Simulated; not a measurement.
## How HfIr3 stores the work of compression

Method: DFT PBEsol, scalar-relativistic, plane waves, PAW. Run with 420 eV cutoff, 12×12×12 k-mesh, Gaussian smearing of 0.10 eV, no spin polarisation.

The relaxed crystal:

```
Hf Ir
1.0
     3.92368    0.00000    0.00000
     0.00000    3.92368    0.00000
     0.00000    0.00000    3.92368
Hf Ir
1 3
Direct
  0.00000 0.00000 0.00000
  0.00000 0.50000 0.50000
  0.50000 0.00000 0.50000
  0.50000 0.50000 0.00000
```

Cell and atoms were relaxed at each target pressure within the start's symmetry (Pm-3m), at zero temperature; other phases can be more stable under pressure. H = E + PV with P the target; E is the free energy at the smearing used, whose derivative the pressure is, per atom and counted from zero pressure.

Spin–orbit coupling is left out, which can shift energies with elements as heavy as these.

```csv
P (GPa),V (Å³/atom),E − E0 (meV),H − H0 (meV)
0,15.101,0.0,0.0
3,14.958,1.3,281.4
8,14.734,9.0,744.7
15,14.449,29.3,1382.1
30,13.927,101.8,2709.6
60,13.117,325.2,5237.5
```

Thermodynamics gives dH/dP = V along a relaxed path. Integrate V over P by the trapezoid rule and compare with the computed enthalpies.

With 1 eV/Å³ = 160.22 GPa, each step adds the mean volume times ΔP / 160.22:
```tsv
P (GPa)	∫V dP (meV)	H − H0 (meV)	difference (meV)
3	281.4	281.4	0.0
8	744.7	744.7	0.1
15	1382.2	1382.1	0.2
30	2710.6	2709.6	1.0
60	5242.5	5237.5	5.0
```

V(P) curves upward, so the trapezoid rule runs high; integrating a smooth curve through the same points (P as a polynomial of degree 4 in ln V) puts that excess at about 4.8 meV at 60 GPa, against the 5.0 meV found.

At 60 GPa, how much of the enthalpy change is stored energy and how much is the PV term?

E rises by 325 meV/atom and PV is 60 × 13.117 / 160.22 = 4912 meV/atom, so PV makes 94 % of ΔH. So between rival structures at high pressure a small difference in volume can outweigh the difference in energy: 1 % of this volume is worth 49.1 meV/atom at this pressure.

What bulk modulus do the lowest pressures give?

From the pressures that the runs reached, -2.97 GPa (15.252 Å³) and 2.99 GPa (14.958 Å³), B = −ΔP/Δln V = 5.96 / 0.0195 = 306 GPa, a mean over that range.

Cost: 7 of the runs behind this (inputs of 4 atoms) took 41 to 60 s of wall time each (median 43 s), on one thread of Arm Neoverse V2. Among them: PBEsol cell relaxation, 50 s. Launch command: `dft run input.yaml --threads 1 --pin off --max-ram 2560MiB --backend cpu --events-out ev --progress --plain --runs-dir out`. The hosts were shared, so the times are rough. The program was a development build.
